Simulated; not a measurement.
Crystal: MnPd.

```
Pd Mn
1.0
     2.87700    0.00000    0.00000
     0.00000    2.87700    0.00000
     0.00000    0.00000    3.58500
Pd Mn
1 1
Cartesian
  1.4385 1.4385 1.7925
  0.0000 0.0000 0.0000
```

- Program: an electronic-structure code
- Task: relaxation of cell and atoms
- Functional: revPBE
- Dispersion: D4
- Potentials or basis: built-in PAW
- Cutoff: 420 eV (not typed: the program's choice for these potentials)
- k mesh: 9 × 9 × 8
- Occupations: fermi-dirac, width 0.05 eV
- Spin: collinear spin, ferromagnetic start
- Starting moments: [0.0, 4.0] μB

At the start: volume 14.84 Å³/atom.

Problem. Where does the relaxation end?

Solution. It ends after 7 steps and the volume is 14.86 Å³/atom (+0.2 %); space group P4/mmm (No. 123, to 0.05 Å); moment 4.46 μB per cell.

Step by step:
```
step  energy change (eV)  largest force (eV/Å)  volume (Å³)
   1              0.0000                0.0000        29.67
   2             -0.0210                0.0000        29.72
   3             -0.0274                0.0000        29.73
   4             -0.0275                0.0000        29.71
   5             -0.0275                0.0000        29.74
   6             -0.0275                0.0000        29.72
   7             -0.0274                0.0000        29.72
```

Final structure:
```
Pd Mn
1.0
     2.97159    0.00000    0.00000
     0.00000    2.97159    0.00000
     0.00000    0.00000    3.36607
Pd Mn
1 1
Direct
  0.50000 0.50000 0.50000
  0.00000 0.00000 0.00000
```

Caveat: the plane-wave basis is chosen anew once the cell has moved, so the energies of steps on either side of that aren't comparable; the PAW data sets come from PBE, with cores solved anew for the run's functional, which leaves a small shift of forces and pressure.

Run time: a run of the revPBE+D4 cell relaxation behind this (2 atoms in its input) took 11 s on 2 threads of Intel Xeon 6975P-C (Granite Rapids), with a peak memory of 0.42 GiB. Command: `dft run input.yaml --threads 2 --pin off --max-ram 5632MiB --backend cpu --events-out ev --progress --plain --runs-dir out`. The host was shared, and the program was a development build.
